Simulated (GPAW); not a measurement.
The system is SrFeO3.

```
CELL_PARAMETERS angstrom
3.82881 0.00000 0.00000
0.00000 3.82881 0.00000
0.00000 0.00000 3.82881
ATOMIC_POSITIONS crystal
Sr 0.00000 0.00000 0.00000
Fe 0.50000 0.50000 0.50000
O 0.50000 0.50000 0.00000
O 0.50000 0.00000 0.50000
O 0.00000 0.50000 0.50000
```

The cell is a database's computed one.

Base run:

```yaml
Program: GPAW 26.7.0
Functional: revPBE
Potentials_or_basis: the program's PAW data sets (release 1.2.1) made for this functional
Cutoff: 800 eV
Basis: pw
k_mesh: 5 × 5 × 5
Occupations: fermi-dirac, width 0.05 eV
Spin: collinear spin, ferromagnetic start
Starting_moments: "[0.0, 3.0, 0.0, 0.0, 0.0] μB"
```

Its results: pressure 6.4 GPa; net moment 3.10 μB per cell; site moments Sr +0.01; Fe +2.63; O +0.08 μB.

Question: The run is repeated on the same cell with these changes: functional from revPBE to RPBE. What comes out?

Answer: Pressure 7.9 GPa; net moment 3.11 μB per cell; site moments Sr +0.01; Fe +2.64; O +0.08 μB.

Caveats: a cell with one magnetic atom can't hold antiferromagnetic order, which such compounds often take.

Wall-clock times with 5 atoms in the input: revPBE band structure, 2.4 min; RPBE band structure, 2.5 min. They ran on one thread of Arm Neoverse V2. Each time covers all that its run computed. The hosts were shared with other jobs.
